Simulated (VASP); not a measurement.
**LiBr in VASP: convergence with k mesh**

The system is LiBr.

```
CELL_PARAMETERS angstrom
0.00000 2.75065 2.75065
2.75065 0.00000 2.75065
2.75065 2.75065 0.00000
ATOMIC_POSITIONS crystal
Br 0.50000 0.50000 0.50000
Li 0.00000 0.00000 0.00000
```

* Program: VASP 6.6.1
* Task: single point
* Functional: PBEsol
* Potentials or basis: VASP PAW PBE potentials, release 64 (Br_GW, Li_sv_GW)
* Cutoff: 600 eV
* k mesh: 2 × 2 × 2
* Occupations: gaussian, width 0.02 eV
* Spin: no spin polarisation

These are the settings of the first run; the series varies k mesh, with any setting tied to it.

Hardware: 1 thread of Intel(R) Xeon(R) Platinum 8488C (Sapphire Rapids), on a shared host.

```tsv
k mesh	energy less the tightest run, at zero smearing (meV/atom)	pressure (GPa)	gap on the mesh (eV)	SCF cycles	CPU time (s)	peak memory (GiB)
2 × 2 × 2	336.30	4.14	4.640	12	5.7	0.16
3 × 3 × 3	39.05	-0.47	4.728	12	6.7	0.16
4 × 4 × 4	5.81	-1.16	4.745	12	6.2	0.16
5 × 5 × 5	0.98	-1.28	4.749	12	7.7	0.16
6 × 6 × 6	0.18	-1.31	4.750	12	8.5	0.17
8 × 8 × 8	0.01	-1.32	4.750	12	11	0.18
9 × 9 × 9	0.00	-1.32	4.750	12	19	0.18
11 × 11 × 11	0.00	-1.32	4.745	12	22	0.19
14 × 14 × 14	0.00	-1.32	4.745	12	34	0.22
```

Against the tightest run, the energy stays within 1 meV/atom from 5 × 5 × 5 on; the pressure stays within 0.1 GPa from 5 × 5 × 5 on; the gap on the mesh stays within 0.01 eV from 4 × 4 × 4 on. Meshes of other sizes hit other points, so gaps and Fermi surfaces needn't settle smoothly. The tightest run that finished is the yardstick and may itself not be fully converged.

Caveat, for the tightest run too: the PAW data sets were made with another functional, which shifts forces and pressure a little.
